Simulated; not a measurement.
# ThSi2 (P6/mmm): relaxation of cell and atoms with PBEsol

Aim: the relaxation of cell and atoms of ThSi2 with PBEsol.

Everything below comes from runs of the program. Logs are shortened: lines on timing, memory, paths and dates and some standing lists are left out, and cuts for length are marked.

## (1) The crystal as given

It takes space group P6/mmm (No. 191, hexagonal). Conventional cell: a = 3.985 Å, b = 3.985 Å, c = 4.220 Å, α = 90.00°, β = 90.00°, γ = 120.00°. Th (site symmetry 6/mmm) has 12 Si at 3.12 Å as nearest neighbours. Si (site symmetry -6m2) is surrounded by 3 Si at 2.30 Å.

## (2) Relaxation of cell and atoms, PBEsol

Contents of input.yaml:

```yaml
crystal:
  lattice:
    - [3.985, 0.0, 0.0]
    - [-1.9925, 3.4511112341, 0.0]
    - [0.0, 0.0, 4.22]
  atoms:
    - { symbol: Th, position: [0.0, 0.0, 0.0] }
    - { symbol: Si, position: [0.6666666667, 0.3333333333, 0.5] }
    - { symbol: Si, position: [0.3333333333, 0.6666666667, 0.5] }
hamiltonian:
  xc: pbesol
  pseudopotentials: { kind: paw }
kpoints:
  mp_grid: { grid: [8, 8, 6] }
scf:
  occupations: { method: fermi_dirac, width: 0.05 }
output:
  forces: true
  stress: true
  eigenvalues: true
relax:
  f_tol: 0.01
  max_steps: 40
  cell: { stress_tol: 0.05 }
```

Potentials or basis: built-in PAW.

Run with:

```console
dft run input.yaml --threads 2 --pin off --max-ram 5632MiB --backend cpu --events-out ev --progress --plain --runs-dir out
```

Standard output:

```text
Warning: RAYON_NUM_THREADS=2 ignored (pool sized by the plan → 2); use --threads N
Engine: dft, aarch64-unknown-linux-gnu
Pseudopotentials: kind: paw
Pseudopotential: Th, paw, valence charge 12, recommended cutoff 420 eV (normal), Th.paw
Pseudopotential: Si, paw, valence charge 4, recommended cutoff 420 eV (normal), Si.paw
Functional definition: PBEsol
  exchange = pbesol_x
  correlation = pbesol_c
Crystal: 3 atoms, lattice volume = 58.036 Å³
Basis set: ecut = 420 eV, 1143 PW (Γ), exchange–correlation on 54×54×60 points (8 copies of the dense FFT grid, shifted against one another)
Bands: 14, of which v1, the nominal top of the filled ones, is band 10 counted from 1 (9 counted from 0)
Symmetry: 24 space group operations
Space group: P6/mmm (ITA 191), of the structure as read, at distance tolerance 3.9e-5 Å
k-points: 40 of 384
Non-local potential: Th, projectors of the file, l = 0: 3, l = 1: 2, l = 2: 2, l = 3: 3
Non-local potential: Si, projectors of the file, l = 0: 2, l = 1: 2, l = 2: 2
PAW form: soft (Blöchl's): semilocal exchange-correlation on the pseudo side does not see the compensation charge
PAW frozen core: Th, regenerated for the run's functional, and the local potential with it (the file was generated under x = pbe(κ = 0.804, μ = 0.2195149727645171), c = pbe(β = 0.06672455060314922))
PAW frozen core: Si, regenerated for the run's functional, and the local potential with it (the file was generated under x = pbe(κ = 0.804, μ = 0.2195149727645171), c = pbe(β = 0.06672455060314922))
PAW one-centre angular grid: Th, 590 points (default); XC on 64 Gauss nodes
PAW one-centre angular grid: Si, 110 points (default); XC on 64 Gauss nodes
Initial density: superposition of atomic densities (neutral atoms: chi_scale 0, normalization atom), corrected by the library's trained network
Initial wavefunctions: pseudopotential atomic-orbital guess
Functional: x = pbesol(κ = 0.804, μ = 0.12345679012345678), c = pbesol(β = 0.046)
SCF iter   1: F=—  HF=-14301.118272 eV  |F-HF|=—  |Δ(HF+E_count)|=         —  Δρ=3.88e-3  dr2=1.05e-2  ethr=1.77e-3  ⟨swp⟩=5.2  Hψ=7119  notcnv=0  defer=2
automatic band count: the SCF goes on with 18 bands, as 14 were too few: the levels above may hold too much charge
preconditioner: auto → none  [metal: Δε(μ)=0.041 eV  Ē_g=11.165 eV  σ=0.050 eV  W_gap=0.20  n_scr=8 (ndim 8)  ℏωp=20.7 eV  f_vac=0.000  D(μ)=1.35/eV (n_scr^D=8)  sad-step TF]
SCF iter   2: F=—  HF=-14301.116221 eV  |F-HF|=—  |Δ(HF+E_count)|=   2.05e-3  Δρ=2.23e-3  dr2=3.43e-3  ethr=5.27e-5  ⟨swp⟩=1.2  Hψ=1052  notcnv=0  defer=9
SCF iter   3: F=—  HF=-14301.116047 eV  |F-HF|=—  |Δ(HF+E_count)|=   1.74e-4  Δρ=1.24e-3  dr2=2.86e-3  ethr=1.71e-5  ⟨swp⟩=2.0  Hψ=1253  notcnv=0  defer=9
SCF iter   4: F=—  HF=-14301.115294 eV  |F-HF|=—  |Δ(HF+E_count)|=   7.53e-4  Δρ=1.96e-4  dr2=3.85e-5  ethr=1.43e-5  ⟨swp⟩=2.2  Hψ=1103  notcnv=0  defer=9
SCF iter   5: F=—  HF=-14301.115282 eV  |F-HF|=—  |Δ(HF+E_count)|=   1.17e-5  Δρ=8.43e-5  dr2=1.00e-5  ethr=1.93e-7  ⟨swp⟩=2.1  Hψ=974  notcnv=0  defer=10
SCF iter   6: F=—  HF=-14301.115280 eV  |F-HF|=—  |Δ(HF+E_count)|=   2.61e-6  Δρ=4.38e-5  dr2=2.47e-6  ethr=5.02e-8  ⟨swp⟩=2.5  Hψ=1025  notcnv=0  defer=10
SCF iter   7: F=—  HF=-14301.115279 eV  |F-HF|=—  |Δ(HF+E_count)|=   5.77e-7  Δρ=1.63e-5  dr2=3.17e-7  ethr=1.23e-8  ⟨swp⟩=2.6  Hψ=884  notcnv=0  defer=10
SCF iter   8: F=-14301.115279 eV  HF=-14301.115279 eV  |F-HF|=2.67e-10  |Δ(HF+E_count)|=   8.16e-8  Δρ=8.30e-7  dr2=4.38e-10  ethr=5.00e-10  ⟨swp⟩=8.5  Hψ=3323  notcnv=0
SCF 1 converged in 8 iterations: F = -14301.115279 eV  dr2 = 4.38e-10
relax step   1: F+E_penalty+E_count = -14301.11527899 eV  Δ(F+E_penalty+E_count) = +0.000e0 eV  max|allowed force component| = 6.168e-17 eV/Å  Δτ_max = 0.0000 Å  P = +3.500 GPa  Ω = 58.036 Å³  (8 SCF iters, dr2 threshold 1.00e-7 eV, accepted)
Crystal: 3 atoms, lattice volume = 58.790 Å³
Basis set: ecut = 420 eV, 1153 PW (Γ), exchange–correlation on 54×54×60 points (8 copies of the dense FFT grid, shifted against one another)
Bands: 18, of which v1, the nominal top of the filled ones, is band 10 counted from 1 (9 counted from 0)
Initial density: handed on by an earlier stage of this run
Initial wavefunctions: those handed on with the density
iter 1 solved again at ethr=2.43e-5 eV; its pass at ethr=3.10e-3 eV (dr2=4.86e-3 eV) is discarded
SCF iter   1: F=—  HF=-14301.168767 eV  |F-HF|=—  |Δ(HF+E_count)|=         —  Δρ=2.54e-3  dr2=4.99e-3  ethr=2.43e-5  ⟨swp⟩=1.4  Hψ=4611  notcnv=0
[... 19 lines left out ...]
relax step   3: F+E_penalty+E_count = -14301.17161697 eV  Δ(F+E_penalty+E_count) = -4.658e-3 eV  max|allowed force component| = 4.383e-16 eV/Å  Δτ_max = 0.0000 Å  P = -1.237 GPa  Ω = 60.297 Å³  energy of the carried Pulay correction = -4.480e-4 eV  (5 SCF iters, dr2 threshold 3.00e-7 eV, accepted)
Crystal: 3 atoms, lattice volume = 59.668 Å³
iter 1 solved again at ethr=1.28e-6 eV; its pass at ethr=3.10e-3 eV (dr2=2.55e-4 eV) is discarded
SCF iter   1: F=—  HF=-14301.175172 eV  |F-HF|=—  |Δ(HF+E_count)|=         —  Δρ=4.96e-4  dr2=2.51e-4  ethr=1.28e-6  ⟨swp⟩=2.0  Hψ=4373  notcnv=0
preconditioner: auto → none  [metal: Δε(μ)=0.082 eV  Ē_g=11.034 eV  σ=0.050 eV  W_gap=0.34  n_scr=8 (ndim 8)  ℏωp=20.4 eV  f_vac=0.000  D(μ)=1.22/eV (n_scr^D=8)]
SCF iter   2: F=—  HF=-14301.175049 eV  |F-HF|=—  |Δ(HF+E_count)|=   1.23e-4  Δρ=1.53e-4  dr2=1.09e-5  ethr=1.25e-6  ⟨swp⟩=2.2  Hψ=997  notcnv=0
SCF iter   3: F=—  HF=-14301.175044 eV  |F-HF|=—  |Δ(HF+E_count)|=   4.94e-6  Δρ=6.05e-5  dr2=2.26e-6  ethr=5.46e-8  ⟨swp⟩=2.0  Hψ=963  notcnv=0
SCF iter   4: F=—  HF=-14301.175044 eV  |F-HF|=—  |Δ(HF+E_count)|=   5.79e-7  Δρ=2.81e-5  dr2=1.13e-6  ethr=1.13e-8  ⟨swp⟩=2.0  Hψ=1052  notcnv=0
SCF iter   5: F=-14301.175043 eV  HF=-14301.175043 eV  |F-HF|=5.64e-9  |Δ(HF+E_count)|=   3.37e-7  Δρ=5.05e-6  dr2=1.31e-8  ethr=1.50e-9  ⟨swp⟩=3.2  Hψ=2671  notcnv=0
SCF 4 converged in 5 iterations: F = -14301.175043 eV  dr2 = 1.31e-8
relax step   4: F+E_penalty+E_count = -14301.17504318 eV  Δ(F+E_penalty+E_count) = -3.426e-3 eV  max|allowed force component| = 3.654e-16 eV/Å  Δτ_max = 0.0000 Å  P = -0.008 GPa  Ω = 59.668 Å³  energy of the carried Pulay correction = -3.093e-4 eV  (5 SCF iters, dr2 threshold 3.00e-7 eV, accepted)
Basis set: ecut = 420 eV, 1177 PW (Γ), exchange–correlation on 60×60×60 points (8 copies of the dense FFT grid, shifted against one another)
Initial wavefunctions: pseudopotential atomic-orbital guess (no wavefunctions were taken with the density)
iter 1 solved again at ethr=2.87e-7 eV; its pass at ethr=3.10e-3 eV (dr2=5.74e-5 eV) is discarded
SCF iter   1: F=—  HF=-14301.175530 eV  |F-HF|=—  |Δ(HF+E_count)|=         —  Δρ=4.21e-5  dr2=1.09e-7  ethr=2.87e-7  ⟨swp⟩=3.1  Hψ=5666  notcnv=0
preconditioner: auto → none  [metal: Δε(μ)=0.085 eV  Ē_g=11.032 eV  σ=0.050 eV  W_gap=0.36  n_scr=8 (ndim 8)  ℏωp=20.4 eV  f_vac=0.000  D(μ)=1.22/eV (n_scr^D=8)]
SCF iter   2: F=—  HF=-14301.175510 eV  |F-HF|=—  |Δ(HF+E_count)|=   1.97e-5  Δρ=2.12e-5  dr2=2.81e-8  ethr=5.47e-10  ⟨swp⟩=2.1  Hψ=1089  notcnv=0
SCF iter   3: F=—  HF=-14301.175510 eV  |F-HF|=—  |Δ(HF+E_count)|=   9.14e-8  Δρ=5.12e-6  dr2=2.84e-8  ethr=1.41e-10  ⟨swp⟩=2.0  Hψ=1092  notcnv=0
SCF iter   4: F=—  HF=-14301.175510 eV  |F-HF|=—  |Δ(HF+E_count)|=   5.42e-9  Δρ=4.45e-7  dr2=3.21e-11  ethr=1.00e-12  ⟨swp⟩=6.3  Hψ=3958  notcnv=0
SCF iter   5: F=-14301.175510 eV  HF=-14301.175510 eV  |F-HF|=5.46e-12  |Δ(HF+E_count)|=  3.82e-11  Δρ=1.14e-7  dr2=2.05e-12  ethr=1.00e-12  ⟨swp⟩=5.8  Hψ=2552  notcnv=0
SCF 5 converged in 5 iterations: F = -14301.175510 eV  dr2 = 2.05e-12
relax step   5: F+E_penalty+E_count = -14301.17551025 eV  Δ(F+E_penalty+E_count) = -4.671e-4 eV  max|allowed force component| = 3.654e-16 eV/Å  Δτ_max = 0.0000 Å  P = +0.002 GPa  Ω = 59.668 Å³  stress off target by 4.23e-2 GPa  SCF on the basis re-selected at this cell (its energy is not comparable with the rows above)  (5 SCF iters)
basis re-selected at this cell: Δ(F+E_penalty+E_count) = -4.671e-4 eV, ΔP = +0.010 GPa vs the last step (what re-selecting the basis moved, of the pressure what is left beyond the Pulay correction that the steps carried, after the strain that the cell walked since its last selection, with what the two solves' SCF thresholds leave and, on support functions, any second-order correction that the steps lacked; it is no measure of the basis error at this ecutwfc). The dense FFT grid was sized anew with the basis: this SCF ran on 30×30×30 points, the steps before it on 27×27×30, so part of this shift can come from that change (see relax.cell in the input reference). This SCF's stress stands 4.23e-2 GPa from its target on what of the cell is left free (relax.cell.stress_tol is 5.00e-2 GPa) and its largest allowed force component is 3.65e-16 eV/Å (relax.f_tol is 1.00e-2 eV/Å): within both
SCF converged after 5 iterations
Free energy (F): -14301.175510 eV
Harris-Foulkes:  -14301.175510 eV  (|F-HF|=5.46e-12)
Internal energy: -14301.164843 eV  (E = F + TS)
E sigma→0 (E₀):  -14301.170177 eV
Entropy (-TS):   -0.010667 eV (-3.556 meV/atom)
Fermi energy:    13.416608 eV
--- Per-component energies (eV) ---
  E_band       = 32.607288
  E_kinetic    = 311.570193
  E_local      = -348.111334  (includes V_loc(G=0)·N_el)
  E_nonlocal   = 212.101779
  E_hartree    = 92.821742
  E_xc         = -498.554351
  E_vxc        = -275.727105  (∫ρ·V_xc dr)
  E_paw        = -12872.138322  (= ΣΔE_a)
  E_vpaw       = -52.869739  (= ΣTr[D̂ρ^β])
  E_aug_tail   = 0.000011  (compensation charges beyond the density's cutoff)
  E_ewald      = -1199.055012
  E_core_change = 0.200450  (= ΣΔE_core)
  E_smearing   = -0.010667  (= −TS)
  E_closure    = 0.000000  (closes the sum)
  Σ components = -14301.175510   (vs F -14301.175510, Δ=0.00e0)
--- Forces (eV/Å), atoms counted from 1 ---
  atom   1  Th     0.00000000     0.00000000     0.00000000
  atom   2  Si     0.00000000    -0.00000000     0.00000000
  atom   3  Si    -0.00000000     0.00000000    -0.00000000
  max |Σ_I F_I| component: 3.70e-17 eV/Å
--- Stress (GPa, compression-positive) ---
       -0.018251      -0.000000       0.000000
       -0.000000      -0.018251      -0.000000
        0.000000      -0.000000       0.042338
  P = ⅓ Tr σ = 0.0019 GPa (0.019 kbar)
--- Band table (eV; the first three rows and the last of 40) ---
  k-point 0: bands = ["-25.8371", "-3.8252", "-3.6130", "-3.6130", "1.5828", "9.9014", "9.9014", "11.3056", "11.4881", "11.5672", "13.7920", "13.7920", "15.2613", "15.2613", "16.3366", "16.3366", "16.5209", "16.8194"]
  k-point 1: bands = ["-25.8329", "-4.0542", "-3.5969", "-3.5969", "2.0351", "9.9106", "10.0344", "10.0344", "11.7730", "12.5908", "13.1964", "13.1964", "14.8889", "14.8889", "16.0462", "16.2727", "16.2727", "16.5231"]
  k-point 2: bands = ["-25.8246", "-4.4478", "-3.5644", "-3.5644", "3.0046", "8.3341", "10.3572", "10.3572", "12.3614", "12.3614", "12.3733", "13.9858", "14.0819", "14.0819", "14.7086", "16.2460", "16.2460", "16.5275"]
  k-point 39: bands = ["-25.7878", "-4.2141", "-4.1244", "-3.9362", "3.9840", "4.9008", "9.5225", "10.7986", "11.3670", "14.2559", "14.4870", "15.1436", "15.5650", "15.8439", "15.9638", "16.2207", "17.1347", "17.4138"]
--- Relaxed structure (4 steps of the walk, 4 accepted, 1 SCFs on fresh bases) ---
  F+E_penalty+E_count = -14301.17551025 eV   max|allowed force component| = 3.654e-16 eV/Å   (the final SCF, on the basis selected at the relaxed cell)
  cell:  # Å, volume = 59.6681 Å³
    - [4.094796163098391, -8.457803966400057e-33, 1.3215318697500089e-34]
    - [-2.0473980815491957, 3.5461975005622546, -1.325004781713182e-33]
    - [1.3994641130061922e-34, -1.5394105243068119e-33, 4.10910579630689]
  atoms:
    - { symbol: Th, position: [6.570170680006299e-34, 6.820743281819018e-35, -1.2868893973670072e-84] }
    - { symbol: Si, position: [0.6666666666666665, 0.33333333333333326, 0.5] }
    - { symbol: Si, position: [0.33333333333333326, 0.6666666666666665, 0.5] }
```

It took 7.5 s on 2 threads of Arm Neoverse V2, shared host; peak memory 0.37 GiB.

Results:

| Property | Result |
| --- | --- |
| Free energy | -14301.1755 eV |
| Relaxed volume | 19.89 Å³/atom |
| Relaxed cell | a = 4.095 Å, b = 4.095 Å, c = 4.109 Å, α = 90.00°, β = 90.00°, γ = 120.00° |
| Space group after relaxing (to 0.05 Å) | P6/mmm (No. 191) |
| Energy gained by relaxing | 20.1 meV/atom |
| Ionic steps | 5 |
| Pressure after relaxing | 0.0 GPa |
| Band gap on the k mesh | none (metal or under the smearing width) |

Step by step:
| step | energy change (eV) | largest force (eV/Å) | volume (Å³) |
| --- | --- | --- | --- |
| 1 | 0.0000 | 0.0000 | 58.04 |
| 2 | -0.0517 | 0.0000 | 58.79 |
| 3 | -0.0563 | 0.0000 | 60.30 |
| 4 | -0.0598 | 0.0000 | 59.67 |
| 5 | -0.0602 | 0.0000 | 59.67 |

Final structure:
```
CELL_PARAMETERS angstrom
4.09480 0.00000 0.00000
-2.04740 3.54620 0.00000
0.00000 0.00000 4.10911
ATOMIC_POSITIONS crystal
Th 0.00000 0.00000 0.00000
Si 0.66667 0.33333 0.50000
Si 0.33333 0.66667 0.50000
```

Caveat: the plane-wave basis is chosen anew once the cell has moved, so the energies of steps on either side of that aren't comparable; spin-orbit coupling is left out, which moves the levels of the heavy elements; the PAW data sets come from PBE, with cores solved anew for the run's functional, which leaves a small shift of forces and pressure. Zero-point motion and thermal expansion aren't in these numbers.
